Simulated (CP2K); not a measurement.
The system is GaAs.

```
CELL_PARAMETERS angstrom
3.99777 0.00000 0.00000
1.99888 3.46217 0.00000
1.99888 1.15406 3.26417
ATOMIC_POSITIONS crystal
As 0.75000 0.75000 0.75000
Ga 0.00000 0.00000 0.00000
```

Base run:

```yaml
Program: CP2K 2026.2
Functional: PBE
Dispersion: D3(BJ)
Potentials_or_basis: POTENTIAL_UZH As GTH-PBE-q5, Ga GTH-PBE-q13; TZVP-MOLOPT-PBE-GTH basis
Density_cutoff: 6123 eV
k_mesh: 8 × 8 × 8
Occupations: fermi-dirac, width 0.05 eV
Spin: no spin polarisation
```

Its results: band gap on the k mesh 0.48 eV, direct; pressure 1.5 GPa.

Problem. The run is repeated on the same cell with these changes: dispersion from D3(BJ) to D3. What comes out?

Solution. Band gap on the k mesh 0.48 eV, direct; pressure 2.5 GPa.

Caveats: the basis of atomic orbitals isn't converged, which shifts pressures, moduli and gaps; the run breaks the cell's symmetry a little.

A k mesh can miss the band edges.

Wall-clock times with 2 atoms in the input: PBE+D3(BJ) single point, 44 s; PBE+D3 single point, 44 s. They ran on one thread of Arm Neoverse V1. This isn't a like-for-like benchmark. The hosts were shared, so the times are rough.
